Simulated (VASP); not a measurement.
Crystal: HgS.

```
Hg S
1.0
     0.00000    2.92585    2.92585
     2.92585    0.00000    2.92585
     2.92585    2.92585    0.00000
Hg S
1 1
Direct
  0.00000 0.00000 0.00000
  0.75000 0.75000 0.75000
```

Measurements of this composition are mostly on another form, of space group No. 152.

| Property | Result |
| --- | --- |
| Program | VASP 6.6.1 |
| Task | relaxation of cell and atoms |
| Functional | PBE |
| Dispersion | MBD |
| Potentials or basis | VASP PAW PBE potentials, release 64 (Hg, S) |
| Cutoff | 600 eV |
| k mesh | 8 × 8 × 8 |
| Occupations | fermi-dirac, width 0.05 eV |
| Spin | no spin polarisation |

At the start: pressure 3.1 GPa; volume 25.05 Å³/atom.

Task: How do energy, volume and symmetry change on relaxing?

Result: Over 3 steps the energy falls by 12.5 meV/atom and the volume is 26.37 Å³/atom (+5.3 %); space group F-43m (No. 216, to 0.05 Å).

Step by step:
```
step  energy change (eV)  largest force (eV/Å)  pressure (GPa)  volume (Å³)
   1              0.0000                0.0000            3.14        50.09
   2             -0.0218                0.0000           -1.05        53.73
   3             -0.0249                0.0000           -0.04        52.73
```

Final structure:
```
Hg S
1.0
     0.00000    2.97636    2.97636
     2.97636    0.00000    2.97636
     2.97636    2.97636    0.00000
Hg S
1 1
Direct
  0.00000 0.00000 0.00000
  0.75000 0.75000 0.75000
```

Caveat: pairwise dispersion overbinds metals, which lowers pressure and volume.

The VASP run behind this (2 atoms in its input) took 66 s of wall time on one MPI rank of Intel Xeon Platinum 8488C (Sapphire Rapids). Command: `mpirun -np 1 vasp_std > vasp.out`. The host was shared with other jobs.
